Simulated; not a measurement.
# YCl (R-3m): equation of state

Aim: energy against volume of YCl in PBE, for its equilibrium volume and stiffness.

All numbers are computed with an electronic-structure code; they aren't measurements. Logs are shortened: lines on timing, memory, paths and dates and some standing lists are left out, and cuts for length are marked.

## Step 1: The crystal as given

Symmetry: R-3m, No. 166, trigonal system. Conventional cell: a = 3.752 Å, b = 3.752 Å, c = 27.525 Å, α = 90.00°, β = 90.00°, γ = 120.00°. Y (site symmetry 3m) has 3 Cl at 2.75 Å as nearest neighbours. Around Cl (site symmetry 3m) lie 3 Y at 2.75 Å.

## Step 2: Single point, PBE, 26.29 Å³/atom (volume scaled by 0.94)

Contents of input.yaml:

```yaml
crystal:
  lattice:
    - [1.8378504779, 1.0610834681, 8.9877025475]
    - [-1.8378504779, 1.0610834681, 8.9877025475]
    - [0.0, -2.1221669363, 8.9877025475]
  atoms:
    - { symbol: "Y", position: [0.78317, 0.78317, 0.78317] }
    - { symbol: "Y", position: [0.21683, 0.21683, 0.21683] }
    - { symbol: Cl, position: [0.6117, 0.6117, 0.6117] }
    - { symbol: Cl, position: [0.3883, 0.3883, 0.3883] }
hamiltonian:
  xc: pbe
  pseudopotentials: { kind: paw }
kpoints:
  mp_grid: { grid: [8, 8, 8] }
scf:
  occupations: { method: fermi_dirac, width: 0.05 }
output:
  forces: true
  stress: true
  eigenvalues: true
```

Potentials or basis: built-in PAW.

Launch:

```
$ dft run input.yaml --threads 2 --pin off --max-ram 5120MiB --backend cpu --events-out ev --progress --plain --runs-dir out
```

Output:

```text
Warning: RAYON_NUM_THREADS=2 ignored (pool sized by the plan → 2); use --threads N
basis.fft_grid_basis auto: the FFT boxes are laid along the combinations [[1, 0, -1], [0, 1, -1], [0, 0, 1]] of the cell's own vectors, 3.676, 3.676 and 9.235 Å long. The dense box has 25×25×64 points. Along the cell's own vectors, as sized, it would have 64×64×64, 6.55 times as many. Of the 12 symmetry operations that the crystal satisfies within crystal.symmetry.tolerance (time reversal apart; of a slab, those that keep its plane) the dense box along the cell's own vectors carries 12, and the one as laid loses 8 of those. basis.fft_grid_basis: typed keeps the cell's own vectors: state it where this run's energies or levels are differenced outside the engine with another run's, or held beside a run that keeps those vectors.
Engine: dft, aarch64-unknown-linux-gnu
Pseudopotentials: kind: paw
Pseudopotential: Y, paw, valence charge 11, recommended cutoff 420 eV (normal), Y.paw
Pseudopotential: Cl, paw, valence charge 7, recommended cutoff 420 eV (normal), Cl.paw
Functional definition: PBE
  parameter kappa = 0.804
  parameter beta = 0.06672455060314922
  exchange = pbe_x(kappa = kappa, mu = beta*pi^2/3)
  correlation = pbe_c(beta = beta)
Crystal: 4 atoms, lattice volume = 105.162 Å³
Basis set: ecut = 420 eV, 2059 PW (Γ), FFT grids on a1−a3, a2−a3, a3, exchange–correlation on 50×50×128 points (8 copies of the dense FFT grid, shifted against one another)
Bands: 22, of which v1, the nominal top of the filled ones, is band 18 counted from 1 (17 counted from 0)
Symmetry: 12 space group operations
Space group: R-3m (ITA 166), of the structure as read, at distance tolerance 4.7e-5 Å
k-points: 65 of 512
Non-local potential: Y, projectors of the file, l = 0: 3, l = 1: 2, l = 2: 2, l = 3: 1
Non-local potential: Cl, projectors of the file, l = 0: 2, l = 1: 2, l = 2: 2
PAW form: soft (Blöchl's): semilocal exchange-correlation on the pseudo side does not see the compensation charge
PAW one-centre angular grid: Y, 590 points (default); XC on 64 Gauss nodes
PAW one-centre angular grid: Cl, 110 points (default); XC on 64 Gauss nodes
Initial density: superposition of atomic densities (neutral atoms: chi_scale 0, normalization atom), corrected by the library's trained network
Initial wavefunctions: pseudopotential atomic-orbital guess
Functional: x = pbe(κ = 0.804, μ = 0.2195149727645171), c = pbe(β = 0.06672455060314922)
SCF iter   1: F=—  HF=-9862.066435 eV  |F-HF|=—  |Δ(HF+E_count)|=         —  Δρ=2.25e-3  dr2=5.77e-3  ethr=1.77e-3  ⟨swp⟩=6.3  Hψ=6437  notcnv=0
preconditioner: auto → LDOS  [metal: Δε(μ)=0.002 eV  Ē_g=5.903 eV  σ=0.050 eV  W_gap=0.01  n_scr=24 (ndim 8)  ℏωp=14.5 eV  f_vac=0.031  D(μ)=9.27/eV (n_scr^D=112)  β→1.0]
SCF iter   2: F=—  HF=-9862.068094 eV  |F-HF|=—  |Δ(HF+E_count)|=   1.66e-3  Δρ=4.54e-4  dr2=4.87e-4  ethr=1.60e-5  ⟨swp⟩=2.4  Hψ=3135  notcnv=0
SCF iter   3: F=—  HF=-9862.068153 eV  |F-HF|=—  |Δ(HF+E_count)|=   5.86e-5  Δρ=1.75e-4  dr2=1.30e-4  ethr=1.35e-6  ⟨swp⟩=3.0  Hψ=2429  notcnv=0
SCF iter   4: F=—  HF=-9862.068143 eV  |F-HF|=—  |Δ(HF+E_count)|=   9.99e-6  Δρ=1.08e-4  dr2=2.18e-5  ethr=3.61e-7  ⟨swp⟩=2.0  Hψ=1966  notcnv=0
SCF iter   5: F=—  HF=-9862.068139 eV  |F-HF|=—  |Δ(HF+E_count)|=   3.48e-6  Δρ=5.51e-5  dr2=8.52e-6  ethr=6.05e-8  ⟨swp⟩=2.0  Hψ=2040  notcnv=0
SCF iter   6: F=—  HF=-9862.068138 eV  |F-HF|=—  |Δ(HF+E_count)|=   1.14e-6  Δρ=1.86e-5  dr2=5.33e-7  ethr=2.37e-8  ⟨swp⟩=2.0  Hψ=1930  notcnv=0
SCF iter   7: F=-9862.068138 eV  HF=-9862.068138 eV  |F-HF|=2.73e-8  |Δ(HF+E_count)|=   3.98e-8  Δρ=6.64e-6  dr2=5.17e-8  ethr=2.78e-10  ⟨swp⟩=6.1  Hψ=6327  notcnv=0
SCF 1 converged in 7 iterations: F = -9862.068138 eV  dr2 = 5.17e-8
SCF converged after 7 iterations
Free energy (F): -9862.068138 eV
Harris-Foulkes:  -9862.068138 eV  (|F-HF|=2.73e-8)
Internal energy: -9861.996331 eV  (E = F + TS)
E sigma→0 (E₀):  -9862.032234 eV
Entropy (-TS):   -0.071807 eV (-17.952 meV/atom)
Fermi energy:    8.238015 eV
--- Per-component energies (eV) ---
  E_band       = -275.175585
  E_kinetic    = 938.070085
  E_local      = -1868.474115  (includes V_loc(G=0)·N_el)
  E_nonlocal   = 156.724199
  E_hartree    = 622.072347
  E_xc         = -563.240368
  E_vxc        = -645.306260  (∫ρ·V_xc dr)
  E_paw        = -6969.458251  (= ΣΔE_a)
  E_vpaw       = -100.337236  (= ΣTr[D̂ρ^β])
  E_aug_tail   = 0.000184  (compensation charges beyond the density's cutoff)
  E_ewald      = -2177.690414
  E_smearing   = -0.071807  (= −TS)
  E_closure    = 0.000000  (closes the sum)
  Σ components = -9862.068138   (vs F -9862.068138, Δ=0.00e0)
--- Forces (eV/Å), atoms counted from 1 ---
  atom   1  Y      0.00000000    -0.00000000     0.17494291
  atom   2  Y      0.00000000     0.00000000    -0.17494291
  atom   3  Cl     0.00000000    -0.00000000     0.59866262
  atom   4  Cl     0.00000000     0.00000000    -0.59866262
  max |Σ_I F_I| component: 1.11e-16 eV/Å
--- Stress (GPa, compression-positive) ---
        4.375235       0.000000       0.000000
        0.000000       4.375235      -0.000000
        0.000000      -0.000000       6.832364
  P = ⅓ Tr σ = 5.1943 GPa (51.943 kbar)
--- Band table (eV; the first three rows and the last of 65) ---
  k-point 0: bands = ["-34.3875", "-34.3353", "-14.6773", "-14.3241", "-14.2598", "-14.2598", "-14.1947", "-14.1947", "-8.5816", "-8.3396", "2.0850", "3.1929", "3.8216", "3.8216", "3.9509", "3.9509", "6.2480", "8.3115", "10.0486", "10.0486", "10.3346", "10.6529"]
  k-point 1: bands = ["-34.3807", "-34.3319", "-14.6483", "-14.3974", "-14.2767", "-14.2696", "-14.2364", "-14.2042", "-8.5293", "-8.3125", "2.2303", "3.2575", "3.5403", "3.5959", "3.7689", "3.9187", "6.5137", "8.2180", "9.5467", "10.1364", "10.3854", "10.7520"]
  k-point 2: bands = ["-34.3636", "-34.3246", "-14.5890", "-14.5305", "-14.4206", "-14.3161", "-14.2333", "-14.2283", "-8.4067", "-8.2502", "2.4753", "2.9162", "3.0437", "3.4289", "3.6519", "3.8234", "6.9340", "8.1114", "8.7927", "10.0233", "10.4301", "11.1823"]
  k-point 64: bands = ["-34.3875", "-34.3353", "-14.6751", "-14.3267", "-14.2598", "-14.2598", "-14.1948", "-14.1948", "-8.5480", "-8.3741", "2.2589", "2.9049", "3.8539", "3.8539", "3.9173", "3.9173", "6.6494", "7.9921", "10.0045", "10.0045", "10.2212", "10.7174"]
```

Run time: 4.1 s. Hardware: 2 threads of Arm Neoverse V1, shared host; peak memory 0.42 GiB.

What came out:

- Free energy: -9862.0681 eV
- Pressure: 5.2 GPa
- Largest force: 0.599 eV/Å
- Band gap on the k mesh: none (metal or under the smearing width)

## Step 3: Single point, PBE, 26.85 Å³/atom (volume scaled by 0.96)

Changes to input.yaml since step 2:

```diff
@@ -2,5 +2,5 @@
   lattice:
-    - [1.8378504779, 1.0610834681, 8.9877025475]
-    - [-1.8378504779, 1.0610834681, 8.9877025475]
-    - [0.0, -2.1221669363, 8.9877025475]
+    - [1.8507935133, 1.0685561331, 9.0509983128]
+    - [-1.8507935133, 1.0685561331, 9.0509983128]
+    - [0.0, -2.1371122663, 9.0509983128]
   atoms:
@@ -21 +21,5 @@
   eigenvalues: true
+  write_density: true
+  write_potential: true
+  elf: true
+  volumetric_format: npy
```

Potentials or basis: built-in PAW.

Launch:

```
$ dft run input.yaml --threads 2 --pin off --max-ram 5120MiB --backend cpu --events-out ev --progress --plain --runs-dir out
```

Output:

```text
Warning: RAYON_NUM_THREADS=2 ignored (pool sized by the plan → 2); use --threads N
basis.fft_grid_basis auto: the FFT boxes are laid along the combinations [[1, -1, 0], [0, 1, 0], [0, -1, 1]] of the cell's own vectors, 3.702, 9.300 and 3.702 Å long. The dense box has 25×64×25 points. Along the cell's own vectors, as sized, it would have 64×64×64, 6.55 times as many. Of the 12 symmetry operations that the crystal satisfies within crystal.symmetry.tolerance (time reversal apart; of a slab, those that keep its plane) the dense box along the cell's own vectors carries 12, and the one as laid loses 8 of those. basis.fft_grid_basis: typed keeps the cell's own vectors: state it where this run's energies or levels are differenced outside the engine with another run's, or held beside a run that keeps those vectors. Those combinations have planes normal to reciprocal vector 3, as the cell's own vectors have. Each planar average written beside output.write_density, output.write_potential has a row for each plane of the box: 25. The volumetric files lie along those combinations, not along the cell's own vectors: a cube or XSF file states them, and fields.json those of NumPy files.
[... 9 set-up lines as earlier in the session ...]
Crystal: 4 atoms, lattice volume = 107.400 Å³
Basis set: ecut = 420 eV, 2101 PW (Γ), FFT grids on a1−a2, a2, −a2+a3, exchange–correlation on 50×128×50 points (8 copies of the dense FFT grid, shifted against one another)
Bands: 22, of which v1, the nominal top of the filled ones, is band 18 counted from 1 (17 counted from 0)
[... 1 set-up line as earlier in the session ...]
Space group: R-3m (ITA 166), of the structure as read, at distance tolerance 4.8e-5 Å
k-points: 65 of 512
[... 8 set-up lines as earlier in the session ...]
SCF iter   1: F=—  HF=-9862.129653 eV  |F-HF|=—  |Δ(HF+E_count)|=         —  Δρ=2.11e-3  dr2=5.51e-3  ethr=1.77e-3  ⟨swp⟩=6.2  Hψ=6419  notcnv=0
preconditioner: auto → LDOS  [metal: Δε(μ)=0.001 eV  Ē_g=5.843 eV  σ=0.050 eV  W_gap=0.00  n_scr=24 (ndim 8)  ℏωp=14.3 eV  f_vac=0.032  D(μ)=9.59/eV (n_scr^D=124)  β→1.0]
SCF iter   2: F=—  HF=-9862.131610 eV  |F-HF|=—  |Δ(HF+E_count)|=   1.96e-3  Δρ=4.33e-4  dr2=4.57e-4  ethr=1.53e-5  ⟨swp⟩=2.4  Hψ=3140  notcnv=0
SCF iter   3: F=—  HF=-9862.131668 eV  |F-HF|=—  |Δ(HF+E_count)|=   5.79e-5  Δρ=1.82e-4  dr2=1.35e-4  ethr=1.27e-6  ⟨swp⟩=2.5  Hψ=2152  notcnv=0
SCF iter   4: F=—  HF=-9862.131656 eV  |F-HF|=—  |Δ(HF+E_count)|=   1.19e-5  Δρ=1.11e-4  dr2=2.66e-5  ethr=3.76e-7  ⟨swp⟩=2.0  Hψ=1949  notcnv=0
SCF iter   5: F=—  HF=-9862.131656 eV  |F-HF|=—  |Δ(HF+E_count)|=   1.54e-7  Δρ=5.40e-5  dr2=8.35e-6  ethr=7.40e-8  ⟨swp⟩=2.0  Hψ=2101  notcnv=0
SCF iter   6: F=—  HF=-9862.131655 eV  |F-HF|=—  |Δ(HF+E_count)|=   9.49e-7  Δρ=1.74e-5  dr2=6.65e-7  ethr=2.32e-8  ⟨swp⟩=2.0  Hψ=1908  notcnv=0
SCF iter   7: F=-9862.131655 eV  HF=-9862.131655 eV  |F-HF|=5.52e-9  |Δ(HF+E_count)|=   2.87e-8  Δρ=5.02e-6  dr2=2.44e-8  ethr=2.78e-10  ⟨swp⟩=6.9  Hψ=10131  notcnv=0
SCF 1 converged in 7 iterations: F = -9862.131655 eV  dr2 = 2.44e-8
SCF converged after 7 iterations
Free energy (F): -9862.131655 eV
Harris-Foulkes:  -9862.131655 eV  (|F-HF|=5.52e-9)
Internal energy: -9862.057913 eV  (E = F + TS)
E sigma→0 (E₀):  -9862.094784 eV
Entropy (-TS):   -0.073742 eV (-18.435 meV/atom)
Fermi energy:    8.001137 eV
--- Per-component energies (eV) ---
  E_band       = -283.985445
  E_kinetic    = 936.518003
  E_local      = -1888.981612  (includes V_loc(G=0)·N_el)
  E_nonlocal   = 156.589396
  E_hartree    = 628.341839
  E_xc         = -562.690891
  E_vxc        = -644.555551  (∫ρ·V_xc dr)
  E_paw        = -6969.373523  (= ΣΔE_a)
  E_vpaw       = -100.241432  (= ΣTr[D̂ρ^β])
  E_aug_tail   = 0.000185  (compensation charges beyond the density's cutoff)
  E_ewald      = -2162.461311
  E_smearing   = -0.073742  (= −TS)
  E_closure    = -0.000000  (closes the sum)
  Σ components = -9862.131655   (vs F -9862.131655, Δ=0.00e0)
--- Forces (eV/Å), atoms counted from 1 ---
  atom   1  Y      0.00000000    -0.00000000     0.09423647
  atom   2  Y      0.00000000     0.00000000    -0.09423647
  atom   3  Cl     0.00000000    -0.00000000     0.43869222
  atom   4  Cl     0.00000000     0.00000000    -0.43869222
  max |Σ_I F_I| component: 5.55e-17 eV/Å
--- Stress (GPa, compression-positive) ---
        3.165004       0.000000       0.000000
        0.000000       3.165004      -0.000000
        0.000000      -0.000000       5.433746
  P = ⅓ Tr σ = 3.9213 GPa (39.213 kbar)
--- Band table (eV; the first three rows and the last of 65) ---
  k-point 0: bands = ["-34.6927", "-34.6449", "-14.9491", "-14.6183", "-14.5672", "-14.5672", "-14.5062", "-14.5062", "-8.7672", "-8.5412", "1.9228", "2.9927", "3.6160", "3.6160", "3.7401", "3.7401", "5.9897", "8.0672", "9.7911", "9.7911", "10.0735", "10.3748"]
  k-point 1: bands = ["-34.6865", "-34.6419", "-14.9227", "-14.6897", "-14.5829", "-14.5742", "-14.5428", "-14.5150", "-8.7179", "-8.5147", "2.0650", "3.0534", "3.3424", "3.3946", "3.5643", "3.7082", "6.2511", "7.9835", "9.3036", "9.8783", "10.1233", "10.4744"]
  k-point 2: bands = ["-34.6709", "-34.6353", "-14.8688", "-14.8153", "-14.7118", "-14.6194", "-14.5390", "-14.5373", "-8.6015", "-8.4535", "2.3114", "2.7247", "2.8531", "3.2235", "3.4495", "3.6147", "6.6731", "7.8890", "8.5620", "9.7739", "10.1631", "10.8972"]
  k-point 64: bands = ["-34.6926", "-34.6449", "-14.9473", "-14.6205", "-14.5672", "-14.5672", "-14.5062", "-14.5062", "-8.7380", "-8.5712", "2.0967", "2.7058", "3.6462", "3.6462", "3.7086", "3.7086", "6.3803", "7.7579", "9.7497", "9.7497", "9.9637", "10.4347"]
```

rho_z.tsv:

```text
# z_ang	rho[e/angstrom^3]
# format = dft-planar-average/11
# lattice	1.850793513	1.068556133	9.050998313
# lattice	-1.850793513	1.068556133	9.050998313
# lattice	0.000000000	-2.137112266	9.050998313
# sites	4
# site	39	0.000000000	-0.000000000	21.265411046
# site	39	0.000000000	-0.000000000	5.887583892
# site	17	0.000000000	-0.000000000	16.609487004
# site	17	0.000000000	-0.000000000	10.543507935
0.000000	2.141966e-1
0.371995	2.246989e-1
0.743991	2.522487e-1
1.115986	2.879536e-1
1.487981	3.242389e-1
1.859977	3.572614e-1
2.231972	3.829806e-1
2.603967	3.954229e-1
2.975962	3.919752e-1
3.347958	3.783653e-1
3.719953	3.657172e-1
4.091948	3.608380e-1
4.463944	3.611572e-1
4.835939	3.611572e-1
5.207934	3.608380e-1
5.579930	3.657172e-1
5.951925	3.783653e-1
6.323920	3.919752e-1
6.695916	3.954229e-1
7.067911	3.829806e-1
7.439906	3.572614e-1
7.811902	3.242389e-1
8.183897	2.879536e-1
8.555892	2.522487e-1
8.927887	2.246989e-1
```

Wall time 5.8 s (2 threads of Arm Neoverse V1, shared host); peak memory 0.43 GiB.

Results:

- Free energy: -9862.1317 eV
- Pressure: 3.9 GPa
- Largest force: 0.439 eV/Å
- Band gap on the k mesh: none (metal or under the smearing width)

## Step 4: Single point, PBE, 27.41 Å³/atom (volume scaled by 0.98)

Changes to input.yaml since step 3:

```diff
@@ -2,5 +2,5 @@
   lattice:
-    - [1.8507935133, 1.0685561331, 9.0509983128]
-    - [-1.8507935133, 1.0685561331, 9.0509983128]
-    - [0.0, -2.1371122663, 9.0509983128]
+    - [1.8635580099, 1.0759257186, 9.1134209634]
+    - [-1.8635580099, 1.0759257186, 9.1134209634]
+    - [0.0, -2.1518514373, 9.1134209634]
   atoms:
```

Launch:

```
$ dft run input.yaml --threads 2 --pin off --max-ram 5120MiB --backend cpu --events-out ev --progress --plain --runs-dir out
```

Wall time 5.9 s (2 threads of Arm Neoverse V1, shared host); peak memory 0.44 GiB.

It converged, with:

| Property | Result |
| --- | --- |
| Free energy | -9862.1782 eV |
| Pressure | 2.8 GPa |
| Largest force | 0.290 eV/Å |
| Band gap on the k mesh | none (metal or under the smearing width) |

## Step 5: Single point, PBE, 27.97 Å³/atom

Changes to input.yaml since step 4:

```diff
@@ -2,5 +2,5 @@
   lattice:
-    - [1.8635580099, 1.0759257186, 9.1134209634]
-    - [-1.8635580099, 1.0759257186, 9.1134209634]
-    - [0.0, -2.1518514373, 9.1134209634]
+    - [1.87615, 1.0831957075, 9.175]
+    - [-1.87615, 1.0831957075, 9.175]
+    - [0.0, -2.1663914151, 9.175]
   atoms:
@@ -21,5 +21 @@
   eigenvalues: true
-  write_density: true
-  write_potential: true
-  elf: true
-  volumetric_format: npy
```

Launch:

```
$ dft run input.yaml --threads 2 --pin off --max-ram 5120MiB --backend cpu --events-out ev --progress --plain --runs-dir out
```

Wall time 4.3 s (2 threads of Arm Neoverse V1, shared host); peak memory 0.44 GiB.

Results (log left out):

- Free energy: -9862.2091 eV
- Pressure: 1.7 GPa
- Largest force: 0.152 eV/Å
- Band gap on the k mesh: none (metal or under the smearing width)

## Step 6: Single point, PBE, 28.53 Å³/atom (volume scaled by 1.02)

Changes to input.yaml since step 5:

```diff
@@ -2,5 +2,5 @@
   lattice:
-    - [1.87615, 1.0831957075, 9.175]
-    - [-1.87615, 1.0831957075, 9.175]
-    - [0.0, -2.1663914151, 9.175]
+    - [1.8885751965, 1.0903693981, 9.2357633602]
+    - [-1.8885751965, 1.0903693981, 9.2357633602]
+    - [0.0, -2.1807387962, 9.2357633602]
   atoms:
```

Potentials or basis: built-in PAW.

Launch:

```
$ dft run input.yaml --threads 2 --pin off --max-ram 5120MiB --backend cpu --events-out ev --progress --plain --runs-dir out
```

It took 4.3 s on 2 threads of Arm Neoverse V1, shared host; peak memory 0.44 GiB.

Results (log left out):

* Free energy: -9862.2258 eV
* Pressure: 0.7 GPa
* Largest force: 0.082 eV/Å
* Band gap on the k mesh: none (metal or under the smearing width)

## Step 7: Single point, PBE, 29.09 Å³/atom (volume scaled by 1.04)

Changes to input.yaml since step 6:

```diff
@@ -2,5 +2,5 @@
   lattice:
-    - [1.8885751965, 1.0903693981, 9.2357633602]
-    - [-1.8885751965, 1.0903693981, 9.2357633602]
-    - [0.0, -2.1807387962, 9.2357633602]
+    - [1.9008390155, 1.0974499172, 9.2957375301]
+    - [-1.9008390155, 1.0974499172, 9.2957375301]
+    - [0.0, -2.1948998346, 9.2957375301]
   atoms:
```

Launch:

```
$ dft run input.yaml --threads 2 --pin off --max-ram 5120MiB --backend cpu --events-out ev --progress --plain --runs-dir out
```

Wall time 4.3 s (2 threads of Arm Neoverse V1, shared host); peak memory 0.44 GiB.

The run converged. Its results:

* Free energy: -9862.2296 eV
* Pressure: -0.2 GPa
* Largest force: 0.124 eV/Å
* Band gap on the k mesh: none (metal or under the smearing width)

## Step 8: Single point, PBE, 29.65 Å³/atom (volume scaled by 1.06)

Changes to input.yaml since step 7:

```diff
@@ -2,5 +2,5 @@
   lattice:
-    - [1.9008390155, 1.0974499172, 9.2957375301]
-    - [-1.9008390155, 1.0974499172, 9.2957375301]
-    - [0.0, -2.1948998346, 9.2957375301]
+    - [1.9129465968, 1.1044402326, 9.3549476457]
+    - [-1.9129465968, 1.1044402326, 9.3549476457]
+    - [0.0, -2.2088804652, 9.3549476457]
   atoms:
@@ -21 +21,5 @@
   eigenvalues: true
+  write_density: true
+  write_potential: true
+  elf: true
+  volumetric_format: npy
```

Launch:

```
$ dft run input.yaml --threads 2 --pin off --max-ram 5120MiB --backend cpu --events-out ev --progress --plain --runs-dir out
```

Run time: 6.3 s. Hardware: 2 threads of Arm Neoverse V1, shared host; peak memory 0.45 GiB.

Results (log left out):

```
Free energy            : -9862.2214 eV
Pressure               : -1.0 GPa
Largest force          : 0.206 eV/Å
Band gap on the k mesh : none (metal or under the smearing width)
```

## Step 9: Equation of state, PBE

Potentials or basis: built-in PAW.

No new run: the results of the series are fitted here.

What came out:

```yaml
Equilibrium_volume: 28.98 Å³/atom
Bulk_modulus_at_fixed_shape_and_positions: 45 GPa
Pressure_derivative_of_the_bulk_modulus: 3.6
```

Energy against volume, from the lowest point:
| volume (Å³/atom) | energy (meV/atom) |
| --- | --- |
| 26.291 | 40.36 |
| 26.850 | 24.48 |
| 27.409 | 12.85 |
| 27.969 | 5.11 |
| 28.528 | 0.93 |
| 29.087 | 0.00 |
| 29.647 | 2.03 |

Caveat: the cell was scaled at fixed shape and fractional positions, which overstates the stiffness of a crystal with free parameters, most of all of layers and chains.
